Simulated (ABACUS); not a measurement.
# TePb (Fm-3m) in ABACUS: further runs, part 2 of 2

ABACUS 3.10.1. Earlier steps stand in the parts before.

## (3) Relaxation of cell and atoms, PBEsol

Contents of INPUT:

```
INPUT_PARAMETERS
suffix              TePb
calculation         cell-relax
basis_type          lcao
pseudo_dir          ./
orbital_dir         ./
latname             fcc
symmetry            1
dft_functional      pbesol
ecutwfc             100
pseudo_rcut         10
nspin               1
nbands              19
ks_solver           genelpa
smearing_method     fd
smearing_sigma      0.00367493
scf_thr             1e-07
scf_nmax            100
mixing_type         broyden
mixing_beta         0.7
cal_force           1
cal_stress          1
out_mul             1
relax_nmax          60
force_thr_ev        0.005
relax_method        cg
out_stru            1
stress_thr          0.5
```

Contents of STRU:

```
ATOMIC_SPECIES
Pb 207.2000 Pb.upf
Te 127.6000 Te.upf

NUMERICAL_ORBITAL
Pb_confined-atom_8au_2s2p2d.orb
Te_confined-atom_8au_2s2p2d.orb

LATTICE_CONSTANT
12.2114102173

ATOMIC_POSITIONS
Direct

Pb
0.0
1
0.0000000000 0.0000000000 0.0000000000 1 1 1

Te
0.0
1
0.5000000000 0.5000000000 0.5000000000 1 1 1
```

Contents of KPT:

```
K_POINTS
0
Gamma
6 6 6 0 0 0
```

Potentials or basis: unnamed-code NC PBE, DZP LCAO (the cutoffs set its grid).

Command:

```
> OMP_NUM_THREADS=1 mpirun -np 4 abacus > log
```

It converged, with:

| Item | Value |
| --- | --- |
| Free energy | -5202.7881 eV |
| Relaxed volume | 59.82 Å³/atom |
| Relaxed cell | a = 5.531 Å, b = 5.531 Å, c = 5.531 Å, α = 60.00°, β = 60.00°, γ = 60.00° |
| Space group after relaxing (to 0.05 Å) | Fm-3m (No. 225) |
| Energy gained by relaxing | 328.1 meV/atom |
| Ionic steps | 12 |
| Pressure after relaxing | 0.0 GPa |
| Mulliken charges | Pb +0.16; Te -0.16 e |

The path:
```
step  energy change (eV)  largest force (eV/Å)  pressure (GPa)  volume (Å³)
   1              0.0000                0.0000            6.03        67.46
   2             -0.3205                0.0000            2.44        81.15
   3             -0.5053                0.0000            1.76        95.70
   4             -0.6199                0.0000           -1.09       129.81
   5             -0.6452                0.0000            0.60       113.36
   6             -0.6480                0.0000            0.51       114.19
   7             -0.6544                0.0000            0.27       116.70
   8             -0.6541                0.0000           -0.27       121.84
   9             -0.6553                0.0000           -0.18       120.99
  10             -0.6559                0.0000           -0.12       120.40
  11             -0.6560                0.0000           -0.10       120.21
  12             -0.6561                0.0000           -0.04       119.64
```

Final structure:
```
CELL_PARAMETERS angstrom
-3.91093 0.00000 3.91093
0.00000 3.91093 3.91093
-3.91093 3.91093 0.00000
ATOMIC_POSITIONS crystal
Pb 0.00000 0.00000 0.00000
Te 0.50000 0.50000 0.50000
```

Caveat: the atomic orbitals were generated for these runs and aren't a published set; the volume moved by over 15 %; Mulliken charges move with the basis; the potentials were made for another functional, which shifts forces and pressure; the volume moved by +77 % from the deposited cell, more than functionals usually miss; the basis of atomic orbitals isn't converged, which shifts pressures, moduli and gaps. The run has no spin-orbit coupling, so splittings on Pb, Te are missing.

## (4) Single point, revPBE

Contents of run_abacus.py:

```python
"""ABACUS run from a structure file: ASE reads it, the script writes STRU, KPT and INPUT."""
import re
import subprocess
from ase.io import read
from ase.units import Bohr

atoms = read("POSCAR")
atoms = atoms[(-atoms.numbers).argsort(kind="stable")]  # ABACUS lists atoms element by element
pseudo = {'Pb': 'Pb.upf', 'Te': 'Te.upf'}
orbital = {}
magmoms = None
kmesh = [6, 6, 6]
params = {
    'suffix': 'TePb',
    'calculation': 'scf',
    'basis_type': 'pw',
    'pseudo_dir': './',
    'symmetry': 1,
    'dft_functional': 'revpbe',
    'ecutwfc': 83,
    'pseudo_rcut': 10,
    'nspin': 1,
    'nbands': 25,
    'ks_solver': 'dav',
    'smearing_method': 'fd',
    'smearing_sigma': 0.00367493,
    'scf_thr': 1e-08,
    'scf_nmax': 100,
    'mixing_type': 'broyden',
    'mixing_beta': 0.7,
    'cal_force': 1,
    'cal_stress': 1,
    'out_chg': 1,
    'out_pot': 2,
    'out_elf': 1,
}

symbols = atoms.get_chemical_symbols()
elements = list(dict.fromkeys(symbols))
lines = ["ATOMIC_SPECIES"] + [f"{e} {atoms.get_masses()[symbols.index(e)]:.4f} {pseudo[e]}" for e in elements]
if orbital:
    lines += ["", "NUMERICAL_ORBITAL"] + [orbital[e] for e in elements]
lines += ["", "LATTICE_CONSTANT", f"{1 / Bohr:.10f}", "", "LATTICE_VECTORS"]
lines += [" ".join(f"{x:.10f}" for x in v) for v in atoms.cell]
lines += ["", "ATOMIC_POSITIONS", "Direct"]
for e in elements:
    lines += ["", e, "0.0", str(symbols.count(e))]
    for i, p in enumerate(atoms.get_scaled_positions(wrap=False)):
        if symbols[i] == e:
            mag = "" if magmoms is None else " mag " + " ".join(str(x) for x in (magmoms[i] if isinstance(magmoms[i], list) else [magmoms[i]]))
            lines.append(" ".join(f"{x:.10f}" for x in p) + " 1 1 1" + mag)
open("STRU", "w").write("\n".join(lines) + "\n")
open("KPT", "w").write("K_POINTS\n0\nGamma\n%d %d %d 0 0 0\n" % tuple(kmesh))
open("INPUT", "w").write("INPUT_PARAMETERS\n" + "".join(f"{k:<20s}{v}\n" for k, v in params.items()))

done = subprocess.run(['mpirun', '-np', '4', 'abacus'])
if done.returncode:
    raise SystemExit(done.returncode)
log = open("OUT.TePb/running_scf.log").read()
print("final energy (eV):", re.findall(r"FINAL_ETOT_IS (\S+)", log))
```

Contents of POSCAR:

```
TePb
1.0
    0.0000000000      3.2310000000      3.2310000000
    3.2310000000      0.0000000000      3.2310000000
    3.2310000000      3.2310000000      0.0000000000
Pb Te
1 1
Direct
    0.0000000000      0.0000000000      0.0000000000
    0.5000000000      0.5000000000      0.5000000000
```

Potentials or basis: PseudoDojo NC SR 0.4.1 PBE standard, plane waves.

Command:

```
> OMP_NUM_THREADS=1 python run_abacus.py > log
```

The run converged. Its results:

```yaml
Free_energy: -4771.0424 eV
Pressure: 3.2 GPa
Band_gap_on_the_k_mesh: 0.78 eV, direct
```

Levels at points of the mesh, in eV from the valence-band top:
```csv
k point,band 12,band 13,band 14,band 15,band 16,band 17,band 18,band 19
"(0.00, 0.00, 0.00)",-5.58,-1.35,-1.35,-1.35,4.12,4.12,4.12,5.82
"(0.50, 0.50, 0.50)",-8.58,-0.91,-0.91,0.00,0.78,1.28,1.28,8.49
"(0.50, 0.50, 0.00)",-7.28,-4.49,-2.80,-2.80,3.33,5.51,5.51,6.74
```

Caveat: the potentials were made for another functional, which shifts forces and pressure; spin-orbit coupling is left out, which as a rule narrows the gap of such compounds by several tenths of an eV.

## (5) Single point, BLYP

Contents of INPUT:

```
INPUT_PARAMETERS
suffix              TePb
calculation         scf
basis_type          pw
pseudo_dir          ./
symmetry            1
dft_functional      GGA_X_B88+GGA_C_LYP
ecutwfc             83
pseudo_rcut         10
nspin               1
nbands              25
ks_solver           dav
smearing_method     fd
smearing_sigma      0.00367493
scf_thr             1e-08
scf_nmax            100
mixing_type         broyden
mixing_beta         0.7
cal_force           1
cal_stress          1
out_chg             1
out_pot             2
out_elf             1
```

Contents of STRU:

```
ATOMIC_SPECIES
Pb 207.2000 Pb_ONCV_PBE-1.2.upf
Te 127.6000 Te_ONCV_PBE-1.2.upf

LATTICE_CONSTANT
1.8897261246

LATTICE_VECTORS
0.0000000000 3.2310000000 3.2310000000
3.2310000000 0.0000000000 3.2310000000
3.2310000000 3.2310000000 0.0000000000

ATOMIC_POSITIONS
Cartesian

Pb
0.0
1
0.0000000000 0.0000000000 0.0000000000 1 1 1

Te
0.0
1
3.2310000000 3.2310000000 3.2310000000 1 1 1
```

KPT is that of step 3.

Potentials or basis: SG15 ONCV 1.2 PBE, plane waves.

Command:

```
> OMP_NUM_THREADS=1 mpirun -np 4 abacus > log
```

Results (log left out):

| Item | Value |
| --- | --- |
| Free energy | -3910.8367 eV |
| Pressure | 5.2 GPa |
| Band gap on the k mesh | 0.82 eV, direct |

Levels at points of the mesh, in eV from the valence-band top:
```tsv
k point	band 11	band 12	band 13	band 14	band 15	band 16	band 17	band 18	band 19	band 20
(0.00, 0.00, 0.00)	-12.05	-5.75	-1.37	-1.37	-1.37	4.01	4.01	4.01	6.03	6.03
(0.50, 0.50, 0.50)	-10.63	-8.66	-0.89	-0.89	0.00	0.82	1.25	1.25	8.74	9.44
(0.50, 0.50, 0.00)	-10.40	-7.42	-4.42	-2.78	-2.78	3.61	5.37	5.37	6.62	10.33
```

Caveat: the potentials were made for another functional, which shifts forces and pressure; spin-orbit coupling is left out, which as a rule narrows the gap of such compounds by several tenths of an eV.

## (6) Overview

```tsv
task	level	potentials or basis	cell	cutoff (eV)	SCF threshold on the density	eigensolver	max steps of the relaxation	force threshold	optimiser	gap on the mesh (eV)	pressure (GPa)
single point	PBEsol	unnamed-code NC PBE, DZP LCAO (the cutoffs set its grid)	as given	1361	1e-07	genelpa	-	-	-	0.48	6.0
relaxation of cell and atoms	PBEsol	unnamed-code NC PBE, DZP LCAO (the cutoffs set its grid)	relaxed	1361	1e-07	genelpa	60	0.005 eV/Å	cg	-	0.0
single point	revPBE	PseudoDojo NC SR 0.4.1 PBE standard, plane waves	as given	1129	1e-08	dav	-	-	-	0.78	3.2
single point	BLYP	SG15 ONCV 1.2 PBE, plane waves	as given	1129	1e-08	dav	-	-	-	0.82	5.2
```

Alike in all rows: no spin polarisation; k mesh 6 × 6 × 6; smearing fermi-dirac 0.05 eV.

Caveats: the potentials were made for another functional, which shifts forces and pressure; spin-orbit coupling is left out, which as a rule narrows the gap of such compounds by several tenths of an eV (some runs); the atomic orbitals were generated for these runs and aren't a published set (some runs); the basis of atomic orbitals isn't converged, which shifts pressures, moduli and gaps (some runs); the volume moved by over 15 % (some runs); the volume moved by +77 % from the deposited cell, more than functionals usually miss (some runs).

Absolute energies hang on the potentials; compare differences alone.

## (7) How close it comes

Step 2. A measured gap of TePb is 0.19 eV (direct; 4.2 K; a printed reference work, monograph); the calculated 0.48 eV misses it by +0.29 eV. Spin-orbit coupling on Pb, Te is left out. The value is that of PBEsol in an atomic basis (unnamed-code NC PBE, DZP LCAO (the cutoffs set its grid)), whose error adds to the functional's, on a finite k mesh, which can miss the band edges, without temperature or zero-point motion.

Step 4. Against the measured gap of TePb, 0.19 eV (direct; 4.2 K; a printed reference work, monograph), the calculated 0.78 eV is off by +0.59 eV. Spin-orbit coupling on Pb, Te is left out. The value is that of revPBE on a finite k mesh, which can miss the band edges, without temperature or zero-point motion.

Step 5. Measured gap of TePb: 0.19 eV (direct; 4.2 K; a printed reference work, monograph). This calculation gives 0.82 eV (+0.63 eV). Spin-orbit coupling on Pb, Te is left out. The value is that of BLYP on a finite k mesh, which can miss the band edges, without temperature or zero-point motion.
